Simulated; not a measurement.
The system is Ag2O.

```xyz
3
Lattice="3.2155 0.0000 0.0000 -1.6077 2.7847 0.0000 0.0000 0.0000 4.9885" Properties=species:S:1:pos:R:3 pbc="T T T"
Ag    0.0000    1.8565    3.5549
Ag    1.6077    0.9282    1.4336
O     0.0000    0.0000    0.0000
```

The cell comes from a database or a generator and needn't be the stable form of this composition.

```yaml
Program: an electronic-structure code
Task: single point
Functional: PBE
Potentials_or_basis: built-in PAW
Cutoff: "420 eV (not typed: the program's choice for these potentials)"
k_mesh: 10 × 10 × 6
Occupations: fermi-dirac, width 0.05 eV
Spin: no spin polarisation
```

On this cell: pressure -1.1 GPa; largest force 0.042 eV/Å; band gap on the k mesh none (metal or under the smearing width).

The same run follows on a disturbed copy (atoms moved at random, drawn with an rms of 0.05 Å):

```
Ag O
1.0
     3.21547    0.00000    0.00000
    -1.60773    2.78468    0.00000
     0.00000    0.00000    4.98855
Ag O
2 1
Cartesian
  0.0234 1.8005 3.5074
  1.6223 0.9388 1.4429
  -0.0028 -0.0219 0.0511
```

What does the disturbed cell give?

The energy (extrapolated to zero smearing) moves by +8.3 meV/atom; pressure -1.3 GPa; largest force 0.512 eV/Å; band gap on the k mesh none (metal or under the smearing width).

Forces on the atoms (eV/Å):
```
Ag  -0.032  0.170  0.482
Ag   0.007 -0.194 -0.209
O    0.026  0.024 -0.274
```

Stress tensor (GPa, compression positive):
```
-1.05 -0.08 -0.12
-0.08 -1.58  0.32
-0.12  0.32 -1.24
```

Of two timed runs behind this (PBE single point; inputs of 3 atoms), the shorter needed 2 s of wall time and the longer 14 s, on 2 threads of Arm Neoverse V1. Launch command: `dft run input.yaml --threads 2 --pin off --max-ram 5120MiB --backend cpu --events-out ev --progress --plain --runs-dir out`. The hosts were shared with other jobs. The program was a development build.
